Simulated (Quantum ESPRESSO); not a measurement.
Input of a Quantum ESPRESSO 7.5 run:

Contents of pw.in:

```
&CONTROL
  calculation = 'scf'
  prefix = 'pwscf'
  outdir = './tmp'
  pseudo_dir = './pseudo'
  tprnfor = .true.
  tstress = .true.
  disk_io = 'low'
/
&SYSTEM
  ibrav = 0
  nat = 2
  ntyp = 2
  ecutwfc = 66
  nbnd = 20
  input_dft = 'rvv10'
  occupations = 'smearing'
  smearing = 'fd'
  degauss = 0.00367493
/
&ELECTRONS
  conv_thr = 4d-10
  electron_maxstep = 120
  mixing_beta = 0.5
/
ATOMIC_SPECIES
Hg   200.5920 Hg_ONCV_PBE-1.2.upf
S     32.0600 S_ONCV_PBE-1.2.upf
CELL_PARAMETERS bohr
   0.0000000000    5.2737815282    5.2737815282
   5.2737815282    0.0000000000    5.2737815282
   5.2737815282    5.2737815282    0.0000000000
ATOMIC_POSITIONS bohr
Hg     0.0000000000    0.0000000000    0.0000000000
S      5.2737815282    5.2737815282    5.2737815282
K_POINTS automatic
8 8 8 0 0 0
```

File bands.in:

```
&CONTROL
  calculation = 'bands'
  prefix = 'pwscf'
  outdir = './tmp'
  pseudo_dir = './pseudo'
  disk_io = 'low'
  verbosity = 'high'
/
&SYSTEM
  ibrav = 0
  nat = 2
  ntyp = 2
  ecutwfc = 66
  nbnd = 20
  input_dft = 'rvv10'
  occupations = 'smearing'
  smearing = 'fd'
  degauss = 0.00367493
/
&ELECTRONS
  conv_thr = 1d-08
  electron_maxstep = 120
  mixing_beta = 0.5
  diago_full_acc = .true.
  startingwfc = 'random'
/
ATOMIC_SPECIES
Hg   200.5920 Hg_ONCV_PBE-1.2.upf
S     32.0600 S_ONCV_PBE-1.2.upf
CELL_PARAMETERS bohr
   0.0000000000    5.2737815282    5.2737815282
   5.2737815282    0.0000000000    5.2737815282
   5.2737815282    5.2737815282    0.0000000000
ATOMIC_POSITIONS bohr
Hg     0.0000000000    0.0000000000    0.0000000000
S      5.2737815282    5.2737815282    5.2737815282
K_POINTS crystal
60
 0.0000000000  0.0000000000  0.0000000000 1
 0.0625000000  0.0000000000  0.0625000000 1
 0.1250000000  0.0000000000  0.1250000000 1
 0.1875000000  0.0000000000  0.1875000000 1
 0.2500000000  0.0000000000  0.2500000000 1
 0.3125000000  0.0000000000  0.3125000000 1
 0.3750000000  0.0000000000  0.3750000000 1
 0.4375000000  0.0000000000  0.4375000000 1
 0.5000000000  0.0000000000  0.5000000000 1
 0.5000000000  0.0625000000  0.5625000000 1
 0.5000000000  0.1250000000  0.6250000000 1
 0.5000000000  0.1875000000  0.6875000000 1
 0.5000000000  0.2500000000  0.7500000000 1
 0.4375000000  0.3125000000  0.7500000000 1
 0.3750000000  0.3750000000  0.7500000000 1
 0.3375000000  0.3375000000  0.6750000000 1
 0.3000000000  0.3000000000  0.6000000000 1
 0.2625000000  0.2625000000  0.5250000000 1
 0.2250000000  0.2250000000  0.4500000000 1
 0.1875000000  0.1875000000  0.3750000000 1
 0.1500000000  0.1500000000  0.3000000000 1
 0.1125000000  0.1125000000  0.2250000000 1
 0.0750000000  0.0750000000  0.1500000000 1
 0.0375000000  0.0375000000  0.0750000000 1
 0.0000000000  0.0000000000  0.0000000000 1
 0.0625000000  0.0625000000  0.0625000000 1
 0.1250000000  0.1250000000  0.1250000000 1
 0.1875000000  0.1875000000  0.1875000000 1
 0.2500000000  0.2500000000  0.2500000000 1
 0.3125000000  0.3125000000  0.3125000000 1
 0.3750000000  0.3750000000  0.3750000000 1
 0.4375000000  0.4375000000  0.4375000000 1
 0.5000000000  0.5000000000  0.5000000000 1
 0.5250000000  0.4500000000  0.5250000000 1
 0.5500000000  0.4000000000  0.5500000000 1
 0.5750000000  0.3500000000  0.5750000000 1
 0.6000000000  0.3000000000  0.6000000000 1
 0.6250000000  0.2500000000  0.6250000000 1
 0.5833333333  0.2500000000  0.6666666667 1
 0.5416666667  0.2500000000  0.7083333333 1
 0.5000000000  0.2500000000  0.7500000000 1
 0.5000000000  0.2857142857  0.7142857143 1
 0.5000000000  0.3214285714  0.6785714286 1
 0.5000000000  0.3571428571  0.6428571429 1
 0.5000000000  0.3928571429  0.6071428571 1
 0.5000000000  0.4285714286  0.5714285714 1
 0.5000000000  0.4642857143  0.5357142857 1
 0.5000000000  0.5000000000  0.5000000000 1
 0.4821428571  0.4821428571  0.5357142857 1
 0.4642857143  0.4642857143  0.5714285714 1
 0.4464285714  0.4464285714  0.6071428571 1
 0.4285714286  0.4285714286  0.6428571429 1
 0.4107142857  0.4107142857  0.6785714286 1
 0.3928571429  0.3928571429  0.7142857143 1
 0.3750000000  0.3750000000  0.7500000000 1
 0.6250000000  0.2500000000  0.6250000000 1
 0.5937500000  0.1875000000  0.5937500000 1
 0.5625000000  0.1250000000  0.5625000000 1
 0.5312500000  0.0625000000  0.5312500000 1
 0.5000000000  0.0000000000  0.5000000000 1
```

Potentials or basis: SG15 PBE 1.2.

Command:

```sh
$ OMP_NUM_THREADS=1 pw.x -in pw.in > pw.out
$ OMP_NUM_THREADS=1 pw.x -in bands.in > bands.out
```

Predict the band gap on the k mesh.

none (metal or under the smearing width).

What does it give for the pressure?

1.2 GPa.

Levels at the corners of the path, in eV from the Fermi level:
```
point  band 9  band 10  band 11  band 12  band 13  band 14  band 15  band 16  band 17  band 18
    Γ   -6.13    -6.13    -1.22    -1.22    -1.22    -0.92     9.70     9.70     9.70    10.76
    X   -5.72    -5.16    -4.27    -2.42    -2.42    -1.60     6.78     8.90    10.47    10.47
    W   -5.72    -5.34    -3.55    -3.18    -3.18     2.14     6.36     7.37     7.37    12.44
    K   -5.78    -5.53    -3.99    -3.56    -1.45     0.85     6.40     7.97     8.44    10.43
    Γ   -6.13    -6.13    -1.22    -1.22    -1.22    -0.92     9.70     9.70     9.70    10.76
    L   -5.83    -5.83    -4.80     0.11     0.11     3.19     4.68     5.68     5.68    12.21
    U   -5.78    -5.53    -3.99    -3.56    -1.45     0.85     6.40     7.97     8.44    10.43
    W   -5.72    -5.34    -3.55    -3.18    -3.18     2.14     6.36     7.37     7.37    12.44
    L   -5.83    -5.83    -4.80     0.11     0.11     3.19     4.68     5.68     5.68    12.21
    K   -5.78    -5.53    -3.99    -3.56    -1.45     0.85     6.40     7.97     8.44    10.43
    U   -5.78    -5.53    -3.99    -3.56    -1.45     0.85     6.40     7.97     8.44    10.43
    X   -5.72    -5.16    -4.27    -2.42    -2.42    -1.60     6.78     8.90    10.47    10.47
```

Caveat: the potentials were made for another functional, which shifts forces and pressure; spin-orbit coupling is left out, which moves the levels of the heavy elements; pairwise dispersion overbinds metals, which lowers pressure and volume.

The Quantum ESPRESSO run behind this (2 atoms in its input) took 82 s (wall time) on one thread of Arm Neoverse V1. The host was shared, so the time is rough.
